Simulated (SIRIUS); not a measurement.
# TiPt under changes of volume

One of the cells (16.587 Å³/atom); the others are scaled copies at fixed shape and fractional positions:

```
Pt Ti
1.0
     3.21314    0.00000    0.00000
     0.00000    3.21314    0.00000
     0.00000    0.00000    3.21314
Pt Ti
1 1
Direct
  0.00000 0.00000 0.00000
  0.50000 0.50000 0.50000
```

```yaml
Program: SIRIUS 7.12.0
Functional: PBEsol
Potentials_or_basis: PseudoDojo 0.4.1 PBEsol standard (scalar relativistic)
Cutoff: 1152 eV
Density_cutoff: 4606 eV
k_mesh: 8 × 8 × 8
Occupations: fermi-dirac, width 0.05 eV
Spin: no spin polarisation
```

```tsv
volume (Å³/atom)	energy over the lowest point (meV/atom)	pressure (GPa)
15.286	0.93	2.6
15.611	0.00	-1.7
15.936	7.33	-5.5
16.587	43.25	-11.9
16.912	70.30	-14.6
17.237	?	?
```

Q: What does the run at 17.237 Å³/atom give?

A: Energy over the lowest point 102.50 meV/atom; pressure -17.0 GPa.

Worked out: A Birch-Murnaghan fit of order 3 (a polynomial in V^(-2/3)) to the other rows has its minimum at 15.48 Å³/atom with B0 = V·E''(V) = 202 GPa and B' = 4.5. It gives 102.53 meV/atom at 17.237 Å³/atom, against the run's 102.50, and -dE/dV = -17.1 GPa, against -17.0.

Energies are extrapolated to zero smearing.

Cost: 6 timed runs behind this (PBEsol single point; inputs of 2 atoms) took 27 to 46 s of wall time each (median 28 s), on one thread of Intel Xeon 6975P-C (Granite Rapids). The hosts were shared, so the times are rough.
